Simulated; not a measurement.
Crystal: TiTeSe.

```
Te Se Ti
1.0
     3.68513    0.00000    0.00000
    -1.84256    3.19141    0.00000
     0.00000    0.00000    6.63475
Te Se Ti
1 1 1
Direct
  0.66667 0.33333 0.25167
  0.33333 0.66667 0.76962
  0.00000 0.00000 0.97872
```

The cell comes from a database or a generator and needn't be the stable form of this composition.

Base run:

- Program: an electronic-structure code
- Functional: LDA
- Potentials or basis: all-electron LAPW, scalar-relativistic
- Cutoff: 248 eV (chosen from the basis error)
- Basis error allowed: 0.002 eV/atom
- k mesh: 8 × 8 × 4
- Occupations: fermi-dirac, width 0.05 eV
- Spin: no spin polarisation

Its results: pressure -4.6 GPa; largest force 0.317 eV/Å.

The run is repeated on the same cell with these changes: functional from LDA to PBEsol. What comes out?

Pressure -2.7 GPa; largest force 0.104 eV/Å.

PBEsol binds less tightly than LDA, so the same cell stands under more pressure.

Caveats: this functional lacks dispersion, which binds the layers, so the pressure and a relaxed spacing across them are unreliable (some runs).

Wall-clock times with 3 atoms in the input: LDA band structure, 24 s; PBEsol band structure, 25 s. They ran on 2 threads of Arm Neoverse V2. Each time covers all that its run computed. The hosts were shared, and the program was a development build.
